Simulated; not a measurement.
# Tl2S (P-3m1): convergence with smearing width

Aim: find how far smearing width must go before the results for Tl2S settle, at PBE. This setting moves, with any that are tied to it; all else stays.

The COD entry that gives the cell may itself be a prediction, so a difference from it is no test against experiment.

All numbers are computed with an electronic-structure code; they aren't measurements. Logs are shortened: lines on timing, memory, paths and dates and some standing lists are left out, and cuts for length are marked.

## Step 1: The crystal as given

It takes space group P-3m1 (No. 164, trigonal). Conventional cell: a = 4.050 Å, b = 4.050 Å, c = 6.063 Å, α = 90.00°, β = 90.00°, γ = 120.00°. Tl (site symmetry 3m) is surrounded by 3 S at 2.87 Å. S (site symmetry -3m) is surrounded by 6 Tl at 2.87 Å.

The cell comes from a database or a generator and needn't be the stable form of this composition.

## Step 2: With smearing width 0.3 eV

input.yaml

```yaml
crystal:
  lattice:
    - [4.05, 0.0, 0.0]
    - [-2.025, 3.5074028853, 0.0]
    - [0.0, 0.0, 6.0633333333]
  atoms:
    - { symbol: Tl, position: [0.6666666667, 0.3333333333, 0.2742] }
    - { symbol: Tl, position: [0.3333333333, 0.6666666667, 0.7258] }
    - { symbol: S, position: [0.0, 0.0, 0.0] }
hamiltonian:
  xc: pbe
  pseudopotentials: { kind: nc }
kpoints:
  mp_grid: { grid: [6, 6, 4] }
scf:
  occupations: { method: cold, width: 0.3 }
output:
  forces: true
  stress: true
  eigenvalues: true
```

Potentials or basis: NC with PseudoDojo standard (PBE files).

Started as:

```
dft run input.yaml --threads 2 --pin off --max-ram 5632MiB --backend cpu --events-out ev --progress --plain --runs-dir out
```

Run time: 10 s. Hardware: 2 threads of Intel Xeon at 2.50GHz (Skylake/Cascade Lake), shared host; peak memory 0.43 GiB.

Results:

| Property | Result |
| --- | --- |
| Free energy | -4290.9330 eV |
| Pressure | 3.6 GPa |
| Largest force | 0.159 eV/Å |
| Band gap on the k mesh | none (metal or under the smearing width) |

## Step 3: With smearing width 0.2 eV

Changes to input.yaml since step 2:

```diff
@@ -15,3 +15,3 @@
 scf:
-  occupations: { method: cold, width: 0.3 }
+  occupations: { method: cold, width: 0.2 }
 output:
```

Potentials or basis: NC with PseudoDojo standard (PBE files).

Started as:

```
dft run input.yaml --threads 2 --pin off --max-ram 5632MiB --backend cpu --events-out ev --progress --plain --runs-dir out
```

It took 12 s on 2 threads of Intel Xeon at 2.50GHz (Skylake/Cascade Lake), shared host; peak memory 0.43 GiB.

Results:

| Property | Result |
| --- | --- |
| Free energy | -4290.9336 eV |
| Pressure | 3.5 GPa |
| Largest force | 0.160 eV/Å |
| Band gap on the k mesh | none (metal or under the smearing width) |

## Step 4: With smearing width 0.15 eV

Changes to input.yaml since step 3:

```diff
@@ -15,3 +15,3 @@
 scf:
-  occupations: { method: cold, width: 0.2 }
+  occupations: { method: cold, width: 0.15 }
 output:
```

Started as:

```
dft run input.yaml --threads 2 --pin off --max-ram 5632MiB --backend cpu --events-out ev --progress --plain --runs-dir out
```

Run time: 12 s. Hardware: 2 threads of Intel Xeon at 2.50GHz (Skylake/Cascade Lake), shared host; peak memory 0.43 GiB.

Results:

- Free energy: -4290.9336 eV
- Pressure: 3.5 GPa
- Largest force: 0.160 eV/Å
- Band gap on the k mesh: none (metal or under the smearing width)

## Step 5: With smearing width 0.1 eV

Changes to input.yaml since step 4:

```diff
@@ -15,3 +15,3 @@
 scf:
-  occupations: { method: cold, width: 0.15 }
+  occupations: { method: cold, width: 0.1 }
 output:
```

Started as:

```
dft run input.yaml --threads 2 --pin off --max-ram 5632MiB --backend cpu --events-out ev --progress --plain --runs-dir out
```

Run time: 11 s. Hardware: 2 threads of Intel Xeon at 2.50GHz (Skylake/Cascade Lake), shared host; peak memory 0.43 GiB.

What came out:

- Free energy: -4290.9337 eV
- Pressure: 3.5 GPa
- Largest force: 0.162 eV/Å
- Band gap on the k mesh: none (metal or under the smearing width)

## Step 6: With smearing width 0.05 eV

Changes to input.yaml since step 5:

```diff
@@ -15,3 +15,3 @@
 scf:
-  occupations: { method: cold, width: 0.1 }
+  occupations: { method: cold, width: 0.05 }
 output:
```

Potentials or basis: NC with PseudoDojo standard (PBE files).

Started as:

```
dft run input.yaml --threads 2 --pin off --max-ram 5632MiB --backend cpu --events-out ev --progress --plain --runs-dir out
```

Wall time 11 s (2 threads of Intel Xeon at 2.50GHz (Skylake/Cascade Lake), shared host); peak memory 0.43 GiB.

Results (log left out):

- Free energy: -4290.9338 eV
- Pressure: 3.5 GPa
- Largest force: 0.171 eV/Å
- Band gap on the k mesh: none (metal or under the smearing width)

## Step 7: With smearing width 0.025 eV

Changes to input.yaml since step 6:

```diff
@@ -15,3 +15,3 @@
 scf:
-  occupations: { method: cold, width: 0.05 }
+  occupations: { method: cold, width: 0.025 }
 output:
```

Started as:

```
dft run input.yaml --threads 2 --pin off --max-ram 5632MiB --backend cpu --events-out ev --progress --plain --runs-dir out
```

Wall time 10 s (2 threads of Intel Xeon at 2.50GHz (Skylake/Cascade Lake), shared host); peak memory 0.43 GiB.

It converged, with:

* Free energy: -4290.9337 eV
* Pressure: 3.5 GPa
* Largest force: 0.174 eV/Å
* Band gap on the k mesh: none (metal or under the smearing width)

## Step 8: With smearing width 0.01 eV

Changes to input.yaml since step 7:

```diff
@@ -15,3 +15,3 @@
 scf:
-  occupations: { method: cold, width: 0.025 }
+  occupations: { method: cold, width: 0.01 }
 output:
```

Started as:

```
dft run input.yaml --threads 2 --pin off --max-ram 5632MiB --backend cpu --events-out ev --progress --plain --runs-dir out
```

It took 12 s on 2 threads of Intel Xeon at 2.50GHz (Skylake/Cascade Lake), shared host; peak memory 0.43 GiB.

The run converged. Its results:

```yaml
Free_energy: -4290.9336 eV
Pressure: 3.5 GPa
Largest_force: 0.169 eV/Å
Band_gap_on_the_k_mesh: none (metal or under the smearing width)
```

## Step 9: With smearing width 0.005 eV

Changes to input.yaml since step 8:

```diff
@@ -15,3 +15,3 @@
 scf:
-  occupations: { method: cold, width: 0.01 }
+  occupations: { method: cold, width: 0.005 }
 output:
```

Potentials or basis: NC with PseudoDojo standard (PBE files).

Started as:

```
dft run input.yaml --threads 2 --pin off --max-ram 5632MiB --backend cpu --events-out ev --progress --plain --runs-dir out
```

Log:

```text
Warning: RAYON_NUM_THREADS=2 ignored (pool sized by the plan → 2); use --threads N
Engine: dft, x86_64-unknown-linux-gnu
Pseudopotentials: kind: nc
Pseudopotential: Tl, nc, valence charge 13, recommended cutoff 820 eV (normal), Tl.nc.paw
Pseudopotential: S, nc, valence charge 6, recommended cutoff 770 eV (normal), S.nc.paw (PseudoDojo's, or run here from an input of PseudoDojo's: the run reads no file of this project's for it)
Functional definition: PBE
  parameter kappa = 0.804
  parameter beta = 0.06672455060314922
  exchange = pbe_x(kappa = kappa, mu = beta*pi^2/3)
  correlation = pbe_c(beta = beta)
Crystal: 3 atoms, lattice volume = 86.130 Å³
Basis set: ecut = 820 eV, 4601 PW (Γ), exchange–correlation on 80×80×120 points (8 copies of the dense FFT grid, shifted against one another)
Bands: 20, of which v1, the nominal top of the filled ones, is band 16 counted from 1 (15 counted from 0)
Symmetry: 12 space group operations
Space group: P-3m1 (ITA 164), of the structure as read, at distance tolerance 4.4e-5 Å
k-points: 24 of 144
Non-local potential: Tl, projectors of the file, l = 0: 3, l = 1: 3, l = 2: 2, l = 3: 1
Non-local potential: S, projectors of the file, l = 0: 2, l = 1: 2, l = 2: 2
Initial density: superposition of atomic densities (chi_scale 0.1, normalization cell, long waves kept (reshape's long-wave potential 0.11 eV rms))
Initial wavefunctions: pseudopotential atomic-orbital guess
Functional: x = pbe(κ = 0.804, μ = 0.2195149727645171), c = pbe(β = 0.06672455060314922)
SCF iter   1: F=—  HF=-4291.088354 eV  |F-HF|=—  |Δ(HF+E_count)|=         —  Δρ=1.97e-2  dr2=7.26e-1  ethr=3.10e-3  ⟨swp⟩=19.1  Hψ=5622  notcnv=0
preconditioner: auto → Resta (q_TF=auto, 2.313 Å⁻¹)  ε∞=4.5  [insulator: Δε(μ)=0.599 eV  Ē_g=12.147 eV  σ=0.005 eV  W_gap=0.67  n_scr=22 (ndim 8)  ℏωp=22.6 eV  f_vac=0.000  D(μ)=12.42/eV (n_scr^D=182)  ε∞_Penn≈4.5]
SCF iter   2: F=—  HF=-4290.940219 eV  |F-HF|=—  |Δ(HF+E_count)|=   1.48e-1  S|Δr|=    0.00e0  Δρ=8.53e-3  dr2=1.03e-1  ethr=2.27e-3  ⟨swp⟩=6.4  Hψ=1700  notcnv=0  defer=1
SCF iter   3: F=—  HF=-4290.929319 eV  |F-HF|=—  |Δ(HF+E_count)|=   1.09e-2  S|Δr|=    0.00e0  Δρ=2.97e-3  dr2=9.01e-3  ethr=3.22e-4  ⟨swp⟩=6.4  Hψ=1643  notcnv=0  defer=3
SCF iter   4: F=—  HF=-4290.932884 eV  |F-HF|=—  |Δ(HF+E_count)|=   3.56e-3  S|Δr|=    0.00e0  Δρ=6.88e-4  dr2=7.75e-4  ethr=2.82e-5  ⟨swp⟩=6.7  Hψ=1555  notcnv=0  defer=2
SCF iter   5: F=—  HF=-4290.933400 eV  |F-HF|=—  |Δ(HF+E_count)|=   5.16e-4  S|Δr|=    0.00e0  Δρ=2.19e-4  dr2=3.41e-5  ethr=2.42e-6  ⟨swp⟩=7.0  Hψ=1798  notcnv=0  defer=1
SCF iter   6: F=—  HF=-4290.933513 eV  |F-HF|=—  |Δ(HF+E_count)|=   1.13e-4  S|Δr|=    0.00e0  Δρ=4.05e-5  dr2=2.30e-6  ethr=1.06e-7  ⟨swp⟩=5.0  Hψ=1667  notcnv=0  defer=2
SCF iter   7: F=—  HF=-4290.933514 eV  |F-HF|=—  |Δ(HF+E_count)|=   7.23e-7  S|Δr|=    0.00e0  Δρ=1.12e-5  dr2=1.03e-7  ethr=7.18e-9  ⟨swp⟩=3.9  Hψ=1426  notcnv=0  defer=1
SCF iter   8: F=-4290.933514 eV  HF=-4290.933514 eV  |F-HF|=5.13e-9  |Δ(HF+E_count)|=   4.12e-8  S|Δr|=    0.00e0  Δρ=3.02e-6  dr2=8.26e-9  ethr=3.13e-10  ⟨swp⟩=16.6  Hψ=5128  notcnv=0
SCF 1 converged in 8 iterations: F = -4290.933514 eV  dr2 = 8.26e-9
SCF converged after 8 iterations
Stability not checked: this state was not tested for a lower state beside it, because cold or Methfessel-Paxton smearing, or corrected tetrahedra, fill the levels in a way that the test cannot read (fill_not_monotonic; see scf.lower_state_search)
Free energy (F): -4290.933514 eV
Harris-Foulkes:  -4290.933514 eV  (|F-HF|=5.13e-9)
Internal energy: -4290.933463 eV  (E = F + TS)
E sigma→0 (E₀):  -4290.933497 eV
Entropy (-TS):   -0.000051 eV (-0.017 meV/atom)
Fermi energy:    8.087370 eV
--- Per-component energies (eV) ---
  E_band       = -23.591336
  E_kinetic    = 1862.967069
  E_local      = -2250.295267  (includes V_loc(G=0)·N_el)
  E_nonlocal   = -349.229448
  E_hartree    = 691.379384
  E_xc         = -1830.373938
  E_vxc        = -669.791457  (∫ρ·V_xc dr)
  E_ewald      = -2415.381262
  E_smearing   = -0.000051  (= −TS)
  E_closure    = 0.000000  (closes the sum)
  Σ components = -4290.933514   (vs F -4290.933514, Δ=0.00e0)
--- Forces (eV/Å), atoms counted from 1 ---
  atom   1  Tl     0.00000000    -0.00000000     0.16937088
  atom   2  Tl    -0.00000000     0.00000000    -0.16937088
  atom   3  S     -0.00000000     0.00000000     0.00000000
  max |Σ_I F_I| component: 2.78e-17 eV/Å
--- Stress (GPa, compression-positive) ---
        3.655189      -0.000000       0.000000
       -0.000000       3.655189       0.000000
        0.000000       0.000000       3.198267
  P = ⅓ Tr σ = 3.5029 GPa (35.029 kbar)
--- Band table (eV; the first three rows and the last of 24) ---
  k-point 0: bands = ["-4.9891", "-3.1114", "-3.1028", "-3.1028", "-3.0825", "-3.0825", "-2.9938", "-2.9838", "-2.9838", "-2.8907", "-2.8907", "1.7540", "1.9251", "6.5338", "6.5338", "8.9109", "9.1082", "12.2200", "12.2200", "15.4641"]
  k-point 1: bands = ["-4.9605", "-3.1473", "-3.1473", "-3.0951", "-3.0597", "-3.0597", "-2.9984", "-2.9658", "-2.9658", "-2.8854", "-2.8854", "0.6990", "3.3489", "6.5172", "6.5172", "7.5547", "10.4697", "12.4886", "12.4886", "14.3249"]
  k-point 2: bands = ["-4.9312", "-3.1668", "-3.1668", "-3.0739", "-3.0706", "-3.0706", "-3.0066", "-2.9239", "-2.9239", "-2.8954", "-2.8954", "0.2695", "4.3824", "6.5007", "6.5007", "6.5845", "11.9232", "12.4236", "12.9193", "12.9193"]
  k-point 23: bands = ["-4.7017", "-3.1470", "-3.1470", "-3.1306", "-3.0161", "-2.9730", "-2.9730", "-2.9350", "-2.8652", "-2.8652", "-2.0942", "2.3772", "2.3772", "4.8733", "5.2719", "5.2719", "11.2274", "11.3601", "11.3601", "12.0529"]
```

Wall time 10 s (2 threads of Intel Xeon at 2.50GHz (Skylake/Cascade Lake), shared host); peak memory 0.43 GiB.

Results:

```
Free energy            : -4290.9335 eV
Pressure               : 3.5 GPa
Largest force          : 0.169 eV/Å
Band gap on the k mesh : none (metal or under the smearing width)
```

## Step 10: The series at a glance

| smearing width | energy less the tightest run, at zero smearing (meV/atom) | pressure (GPa) | largest force (eV/Å) | SCF cycles | CPU time (s) | peak memory (GiB) |
| --- | --- | --- | --- | --- | --- | --- |
| 0.3 eV | -0.27 | 3.55 | 0.159 | 7 | 19 | 0.43 |
| 0.2 eV | -0.06 | 3.55 | 0.160 | 8 | 18 | 0.43 |
| 0.15 eV | -0.05 | 3.54 | 0.160 | 8 | 18 | 0.43 |
| 0.1 eV | -0.10 | 3.53 | 0.162 | 8 | 18 | 0.43 |
| 0.05 eV | -0.08 | 3.49 | 0.171 | 7 | 18 | 0.43 |
| 0.025 eV | -0.05 | 3.48 | 0.174 | 8 | 16 | 0.43 |
| 0.01 eV | -0.01 | 3.50 | 0.169 | 7 | 18 | 0.43 |
| 0.005 eV | 0.00 | 3.50 | 0.169 | 8 | 18 | 0.43 |

Against the tightest run, the energy stays within 1 meV/atom from 0.3 eV on; the pressure stays within 0.1 GPa from 0.3 eV on; the largest force stays within 0.005 eV/Å from 0.05 eV on. Narrower smearing needs a denser k mesh, so at a fixed mesh the narrowest width isn't the most accurate. The tightest run that finished is the yardstick and may itself not be fully converged.
